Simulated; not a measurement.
# How far is PAW off for NaIn?

```
Na In
1.0
    -0.07332    3.62934    3.62934
     3.62934   -0.07332    3.62934
     3.62934    3.62934   -0.07332
Na In
2 2
Direct
  0.00000 0.00000 0.00000
  0.25000 0.25000 0.25000
  0.50000 0.50000 0.50000
  0.75000 0.75000 0.75000
```

Atom numbers follow the list: Na1, Na2, In3, In4.

The cell is COD entry 1538895, as deposited and not checked against the literature; nothing was relaxed. The listed cell was then made from it by scaling, straining or moving an atom.

No spin–orbit coupling, which matters for the heavy atoms here.

All numbers are computed: DFT, PBEsol, PAW with the program's default frozen-core files, scalar-relativistic; DFT, PBEsol, all-electron PAW with datasets made for the crystal, scalar-relativistic; DFT, PBEsol, all-electron LAPW, scalar-relativistic.

For PAW: a Γ-centred 9×9×9 k mesh, Fermi–Dirac smearing of 0.08 eV, cutoff 420 eV, no spin polarisation; the PAW files were made with PBE, and the program remakes their frozen cores for this functional. The crystal-made all-electron datasets (AE datasets) take a cutoff of 240 eV at this cell. LAPW targets a basis error of 1 meV/atom. The runs share mesh, smearing and spin set-up. Plane-wave (PAW) pressures include the program's estimate of the Pulay term.

Stress and pressure are positive in compression.

The change that made this cell: equal xy, yz and zx engineering shear strains of -2 %.

No spin–orbit coupling: at heavy atoms the gradients can be off by tens of per cent for that reason.

In a metal, gradients converge slowly with the k mesh: the values move by tens of per cent from one mesh to another, at times in sign, so only the comparison on one mesh counts.

| quantity | PAW | AE datasets | LAPW |
| --- | --- | --- | --- |
| pressure (GPa) | -0.14 | -0.14 | -0.14 |
| stress yz (GPa) | 0.49 | 0.49 | 0.49 |
| stress xz (GPa) | 0.49 | 0.49 | 0.49 |
| stress xy (GPa) | 0.49 | 0.49 | 0.49 |
| force on In3, y (eV/Å) | 0.027 | 0.027 | 0.027 |
| largest principal field gradient Vzz at In3 (10²¹ V/m²) | -1.77 | -1.77 | – |

PAW's pressure differs from the LAPW value by about 0.01 GPa or less.

Run times: 3 timed runs behind this (inputs of 4 atoms) needed 21 to 76 s of wall time each, on one thread of Arm Neoverse V1. Launch command: `dft run input.yaml --threads 1 --pin off --max-ram 4096MiB --backend cpu --events-out ev --progress --plain --runs-dir out`. The hosts were shared, and the program was a development build.
